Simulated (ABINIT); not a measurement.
A run of ABINIT 10.8.3 (patched build) is set up as follows.

run.abi

```
# Datasets: ground state, then fixed potential
ndtset 2

# Pseudopotentials
pp_dirpath "./"
pseudos "Sn.LDA_PW-JTH.xml, S.LDA_PW-JTH.xml"

# Structure
acell 3*1.0
rprim
     3.9192919825   -10.8470279554     0.0000000000
     3.9192919825    10.8470279554     0.0000000000
     0.0000000000     0.0000000000     7.8933860226
ntypat 2
znucl 50 16
natom 4
typat 1 1 2 2
xred
     0.1200000000     0.8800000000     0.7500000000
     0.8800000000     0.1200000000     0.2500000000
     0.3490000000     0.6510000000     0.7500000000
     0.6510000000     0.3490000000     0.2500000000
chkprim 0
chksymtnons 0
tolsym 1.0e-6

# Plane-wave basis
ecut 26.0
pawecutdg 48.0

# Exchange and correlation
ixc -208012
usekden 1
pawxcdev 0

# Bands and occupations
occopt 3
tsmear 0.05 eV

# SCF cycle
nstep 100
diemix 0.3
optforces 0
optstress 0

# Output
iomode 3
prtwf 0
prteig 0
prtebands 0
prtden1 1
prtkden1 1

# Dataset 1
kptopt1 1
ngkpt1 5 5 5
nshiftk1 1
shiftk1 0.0 0.0 0.0
nband1 24
tolvrs1 1.0e-7

# Dataset 2: bands along G-X-S-R-A-Z-G-Y-X1-A1-T-Y
iscf2 -2
getden2 1
getkden2 1
nband2 30
nbdbuf2 4
tolwfr2 1.0e-11
kptopt2 -11
ndivsm2 8
prteig2 1
kptbounds2
     0.0000000000     0.0000000000     0.0000000000
     0.2826387658     0.2826387658     0.0000000000
     0.0000000000     0.5000000000     0.0000000000
     0.0000000000     0.5000000000     0.5000000000
     0.2826387658     0.2826387658     0.5000000000
     0.0000000000     0.0000000000     0.5000000000
     0.0000000000     0.0000000000     0.0000000000
    -0.5000000000     0.5000000000     0.0000000000
    -0.2826387658     0.7173612342     0.0000000000
    -0.2826387658     0.7173612342     0.5000000000
    -0.5000000000     0.5000000000     0.5000000000
    -0.5000000000     0.5000000000     0.0000000000
```

Potentials or basis: JTH PAW LDA v2.0.

Command:

```console
$ mpirun --bind-to none -np 4 abinit run.abi > log 2>&1
```

**Question.** What does it give for the band gap on the k mesh?

**Answer.** 1.37 eV, indirect (least direct gap 1.72 eV).

**Question.** Estimate the band gap along the path.

**Answer.** 0.95 eV, indirect (least direct gap 1.14 eV).

Levels at the corners of the path, in eV from the valence-band top:
```csv
point,band 18,band 19,band 20,band 21,band 22,band 23
Γ,-2.35,-1.94,-0.62,4.19,4.23,4.37
X,-2.00,-1.23,0.00,1.54,1.71,2.32
S,-1.99,-0.84,-0.15,1.69,1.87,1.93
R,-3.71,-1.84,-1.84,2.88,2.88,4.78
A,-3.14,-1.89,-1.89,2.72,2.72,5.03
Z,-2.03,-0.48,-0.48,1.63,1.63,2.29
Γ,-2.35,-1.94,-0.62,4.19,4.23,4.37
Y,-1.99,-1.91,-0.73,0.95,3.64,4.37
X1,-2.00,-1.23,0.00,1.54,1.71,2.32
A1,-3.14,-1.89,-1.89,2.72,2.72,5.03
T,-1.94,-0.95,-0.95,2.14,2.14,2.81
Y,-1.99,-1.91,-0.73,0.95,3.64,4.37
```

Caveat: the constant c of TB-mBJ comes from the pseudo density here, which moves gaps by up to 0.3 eV between sets of potentials; spin-orbit coupling is left out, which moves the levels of the heavy elements; the mesh misses the band edges, which the band path finds closer together; the cell was measured hot, at 905 K.

A run of the TB-mBJ band structure behind this (4 atoms in its input) needed 17 min on 4 MPI ranks of Arm Neoverse V1. The host was shared, so the time is rough.
